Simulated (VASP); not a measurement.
# ZnCdSeS (P3m1) in VASP: band structure with LDA

Aim: the band structure of ZnCdSeS with LDA.

Program: VASP 6.6.1. These are calculated values, not measurements. Logs are shortened: lines on timing, memory, paths and dates and some standing lists are left out, and cuts for length are marked.

## (1) The structure

Symmetry: P3m1, No. 156, trigonal system. The conventional cell has a = 4.108 Å, b = 4.108 Å, c = 6.828 Å, α = 90.00°, β = 90.00°, γ = 120.00°. Cd (site symmetry 3m) has 1 S at 2.56 Å and 3 Se at 2.62 Å as nearest neighbours. Around Se (site symmetry 3m) lie 1 Zn at 2.49 Å and 3 Cd at 2.62 Å. Around Zn (site symmetry 3m) lie 3 S at 2.46 Å and 1 Se at 2.49 Å. S (site symmetry 3m) is surrounded by 3 Zn at 2.46 Å and 1 Cd at 2.56 Å.

The cell comes from a database or a generator and needn't be the stable form of this composition.

## (2) Band structure, LDA, spin-orbit coupling, no magnetisation

File INCAR:

```
SYSTEM = ZnCdSeS
ALGO = Fast
EDIFF = 1E-7
ENCUT = 520
GGA_COMPAT = .False.
ISIF = 2
ISMEAR = 0
LASPH = .True.
LCHARG = .False.
LNONCOLLINEAR = .True.
LORBIT = 11
LREAL = .False.
LSORBIT = .True.
LWAVE = .False.
MAGMOM = 0 0 0 0 0 0 0 0 0 0 0 0
NELM = 100
PREC = Accurate
SIGMA = 0.1
```

File KPOINTS:

```
k-points
0
Gamma
  6 6 3
  0 0 0
```

File POSCAR:

```
ZnCdSeS
1.0
    4.1075228786      0.0000000000      0.0000000000
   -2.0537614393      3.5572191595      0.0000000000
    0.0000000000      0.0000000000      6.8276490000
Cd Se Zn S
1 1 1 1
Cartesian
    0.0000000000      0.0000000000      3.5296897035
   -0.0000000002      2.3714794398      2.4140177187
   -0.0000000002      2.3714794398      6.7559791684
    0.0000000000      0.0000000000      6.0900034573
```

File KPOINTS_OPT:

```
path GMKGALHA,LM,KH
20
line-mode
reciprocal
 0.0000000000  0.0000000000  0.0000000000  G
 0.5000000000  0.0000000000  0.0000000000  M

 0.5000000000  0.0000000000  0.0000000000  M
 0.3333333333  0.3333333333  0.0000000000  K

 0.3333333333  0.3333333333  0.0000000000  K
 0.0000000000  0.0000000000  0.0000000000  G

 0.0000000000  0.0000000000  0.0000000000  G
 0.0000000000  0.0000000000  0.5000000000  A

 0.0000000000  0.0000000000  0.5000000000  A
 0.5000000000  0.0000000000  0.5000000000  L

 0.5000000000  0.0000000000  0.5000000000  L
 0.3333333333  0.3333333333  0.5000000000  H

 0.3333333333  0.3333333333  0.5000000000  H
 0.0000000000  0.0000000000  0.5000000000  A

 0.5000000000  0.0000000000  0.5000000000  L
 0.5000000000  0.0000000000  0.0000000000  M

 0.3333333333  0.3333333333  0.0000000000  K
 0.3333333333  0.3333333333  0.5000000000  H
```

Potentials or basis: VASP PAW LDA potentials, release 64 (Cd, Se, Zn, S).

The run is started by

```
$ cat potpaw_LDA.64/Cd/POTCAR potpaw_LDA.64/Se/POTCAR potpaw_LDA.64/Zn/POTCAR potpaw_LDA.64/S/POTCAR > POTCAR
$ mpirun -np 1 vasp_ncl > vasp.out
```

OUTCAR:

```text
SYSTEM = ZnCdSeS
   EDIFF = 1E-7
   ENCUT = 520
   ISIF = 2
   ISMEAR = 0
   LASPH = .True.
   LNONCOLLINEAR = .True.
   LORBIT = 11
   LREAL = .False.
   LSORBIT = .True.
   NELM = 100
   PREC = Accurate

 ion  position               nearest neighbor table
   1  0.000  0.000  0.517-   4 2.56   2 2.62   2 2.62   2 2.62
   2  0.333  0.667  0.354-   3 2.49   1 2.62   1 2.62   1 2.62
   3  0.333  0.667  0.990-   4 2.46   4 2.46   4 2.46   2 2.49
   4  0.000  0.000  0.892-   3 2.46   3 2.46   3 2.46   1 2.56

  LATTYP: Found a hexagonal cell.
 ALAT       =     4.1075228786
 C/A-ratio  =     1.6622303032

  Lattice vectors:

 A1 = (   4.1075228786,   0.0000000000,   0.0000000000)
 A2 = (  -2.0537614393,   3.5572191595,   0.0000000000)
 A3 = (   0.0000000000,   0.0000000000,   6.8276490000)

Analysis of symmetry for initial positions (statically):
=====================================================================
 Subroutine PRICEL returns:
 Original cell was already a primitive cell.

 Routine SETGRP: Setting up the symmetry group for a
 hexagonal supercell.

 Subroutine GETGRP returns: Found  6 space group operations
 (whereof  6 operations were pure point group operations)
 out of a pool of 24 trial point group operations.

The static configuration has the point symmetry C_3v.

Analysis of symmetry for dynamics (positions and initial velocities):
=====================================================================
 Subroutine PRICEL returns:
 Original cell was already a primitive cell.

 Routine SETGRP: Setting up the symmetry group for a
 hexagonal supercell.

 Subroutine GETGRP returns: Found  6 space group operations
 (whereof  6 operations were pure point group operations)
 out of a pool of 24 trial point group operations.

The dynamic configuration has the point symmetry C_3v.

Analysis of structural, dynamic, and magnetic symmetry:
=====================================================================
 Subroutine PRICEL returns:
 Original cell was already a primitive cell.

 Routine SETGRP: Setting up the symmetry group for a
 hexagonal supercell.

 Subroutine GETGRP returns: Found  6 space group operations
 (whereof  6 operations were pure point group operations)
 out of a pool of 24 trial point group operations.

The overall configuration has the point symmetry C_3v.

 Subroutine INISYM returns: Found  6 space group operations
 (whereof  6 operations are pure point group operations),
 and found     1 'primitive' translations

[... 1301 lines left out ...]
 VOLUME and BASIS-vectors are now :
 -----------------------------------------------------------------------------
  energy-cutoff  :      520.00
  volume of cell :       99.76
      direct lattice vectors                 reciprocal lattice vectors
     4.107522879  0.000000000  0.000000000     0.243455735  0.140559234  0.000000000
    -2.053761439  3.557219159  0.000000000     0.000000000  0.281118468  0.000000000
     0.000000000  0.000000000  6.827649000     0.000000000  0.000000000  0.146463299

 POSITION                                       TOTAL-FORCE (eV/Angst)
 -----------------------------------------------------------------------------------
      0.00000      0.00000      3.52969        -0.000000      0.000000     -0.078007
     -0.00000      2.37148      2.41402         0.000000     -0.000000      0.055335
     -0.00000      2.37148      6.75598         0.000000     -0.000000      0.088203
      0.00000      0.00000      6.09000        -0.000000      0.000000     -0.065531
 -----------------------------------------------------------------------------------
    total drift:                                0.000000     -0.000000      0.000817

  FREE ENERGIE OF THE ION-ELECTRON SYSTEM (eV)
  ---------------------------------------------------
  free  energy   TOTEN  =       -14.5263172299 eV

  energy  without entropy=      -14.5260616871  energy(sigma->0) =      -14.52618946

 Spin-Orbit-Coupling matrix elements

 Ion:    1  E_soc:     -0.0615553
 l=   1
     0.0000000    -0.0028925    -0.0030377
    -0.0028925     0.0000000    -0.0028925
    -0.0030377    -0.0028925     0.0000000
 l=   2
     0.0000000    -0.0014472     0.0000000    -0.0014472    -0.0058423
    -0.0014472     0.0000000    -0.0044538    -0.0014163    -0.0014472
     0.0000000    -0.0044538     0.0000000    -0.0044538     0.0000000
    -0.0014472    -0.0014163    -0.0044538     0.0000000    -0.0014472
    -0.0058423    -0.0014472     0.0000000    -0.0014472     0.0000000
 l=   3
     0.0000000     0.0000000     0.0000000     0.0000000     0.0000000     0.0000000     0.0000000
     0.0000000     0.0000000     0.0000000     0.0000000     0.0000000     0.0000000     0.0000000
     0.0000000     0.0000000     0.0000000     0.0000000     0.0000000     0.0000000     0.0000000
     0.0000000     0.0000000     0.0000000     0.0000000     0.0000000     0.0000000     0.0000000
[... 49 lines left out ...]
 l=   2
     0.0000000     0.0000000     0.0000000     0.0000000     0.0000000
     0.0000000     0.0000000     0.0000000     0.0000000     0.0000000
     0.0000000     0.0000000     0.0000000     0.0000000     0.0000000
     0.0000000     0.0000000     0.0000000     0.0000000     0.0000000
     0.0000000     0.0000000     0.0000000     0.0000000     0.0000000
 l=   3
     0.0000000     0.0000000     0.0000000     0.0000000     0.0000000     0.0000000     0.0000000
     0.0000000     0.0000000     0.0000000     0.0000000     0.0000000     0.0000000     0.0000000
     0.0000000     0.0000000     0.0000000     0.0000000     0.0000000     0.0000000     0.0000000
     0.0000000     0.0000000     0.0000000     0.0000000     0.0000000     0.0000000     0.0000000
     0.0000000     0.0000000     0.0000000     0.0000000     0.0000000     0.0000000     0.0000000
     0.0000000     0.0000000     0.0000000     0.0000000     0.0000000     0.0000000     0.0000000
     0.0000000     0.0000000     0.0000000     0.0000000     0.0000000     0.0000000     0.0000000

 total charge

# of ion       s       p       d       tot
------------------------------------------
    1        0.456   0.330   9.545  10.330
    2        1.448   2.392   0.024   3.864
    3        0.506   0.376   9.786  10.668
    4        1.324   2.338   0.000   3.663
--------------------------------------------------
tot          3.734   5.437  19.355  28.525

 magnetization (x)

# of ion       s       p       d       tot
------------------------------------------
    1       -0.000   0.000   0.000  -0.000
    2        0.000   0.000   0.000   0.000
    3        0.000   0.000   0.000   0.000
    4        0.000   0.000   0.000   0.000
--------------------------------------------------
tot         -0.000   0.000   0.000  -0.000

 magnetization (y)

# of ion       s       p       d       tot
------------------------------------------
    1        0.000   0.000   0.000   0.000
    2        0.000   0.000   0.000   0.000
    3        0.000   0.000   0.000   0.000
    4        0.000   0.000   0.000   0.000
--------------------------------------------------
tot          0.000   0.000   0.000   0.000

 magnetization (z)

# of ion       s       p       d       tot
------------------------------------------
    1       -0.000   0.000   0.000  -0.000
    2        0.000   0.000   0.000   0.000
    3       -0.000   0.000  -0.000  -0.000
    4        0.000   0.000   0.000   0.000
--------------------------------------------------
tot         -0.000   0.000  -0.000  -0.000
```

OSZICAR:

```text
N       E                     dE             d eps       ncg     rms          rms(c)
DAV:   1     0.291879262200E+03    0.29188E+03   -0.16368E+04  2640   0.167E+03
DAV:   2     0.178566681644E+02   -0.27402E+03   -0.26553E+03  2684   0.410E+02
DAV:   3    -0.141503056981E+02   -0.32007E+02   -0.31586E+02  2980   0.138E+02
DAV:   4    -0.153580830594E+02   -0.12078E+01   -0.12023E+01  3164   0.257E+01
DAV:   5    -0.153741322566E+02   -0.16049E-01   -0.16038E-01  3072   0.310E+00    0.859E+00
RMM:   6    -0.145843758797E+02    0.78976E+00   -0.20269E+00  2734   0.998E+00    0.693E+00
RMM:   7    -0.145346773224E+02    0.49699E-01   -0.74449E-01  2866   0.548E+00    0.255E+00
RMM:   8    -0.145295096772E+02    0.51676E-02   -0.11040E-01  3162   0.274E+00    0.103E+00
RMM:   9    -0.145259075496E+02    0.36021E-02   -0.25212E-02  3045   0.143E+00    0.248E-01
RMM:  10    -0.145261995362E+02   -0.29199E-03   -0.54693E-03  3142   0.493E-01    0.168E-01
[... 57 further cycles ...]
DAV:   1     0.354892700581E+04   -0.30359E+05     2640
DAV:   2    -0.453205142643E+04   -0.80810E+04     2660
DAV:   3    -0.540186358939E+04   -0.86981E+03     3028
DAV:   4    -0.542986602070E+04   -0.28002E+02     3052
DAV:   5    -0.543023540041E+04   -0.36938E+00     3092
DAV:   6    -0.543024325975E+04   -0.78593E-02     3052
DAV:   7    -0.543024350247E+04   -0.24272E-03     3104
DAV:   8    -0.543024351099E+04   -0.85186E-05     3024
DAV:   9    -0.543024351128E+04   -0.29204E-06     2392
DAV:  10    -0.543024351131E+04   -0.30680E-07     1908
```

It took 24 min on 1 thread of Intel Xeon Platinum 8375C at 2.90GHz (Ice Lake), shared host; peak memory 0.6 GiB.

Results:

- Free energy: -14.5263 eV
- Pressure: -5.1 GPa
- Largest force: 0.088 eV/Å
- Valence electrons inside the program's atomic spheres: Cd 10.33; Se 3.86; Zn 10.67; S 3.66

Forces on the atoms (eV/Å):
```
Cd   0.000  0.000 -0.078
Se   0.000  0.000  0.055
Zn   0.000  0.000  0.088
S    0.000  0.000 -0.066
```
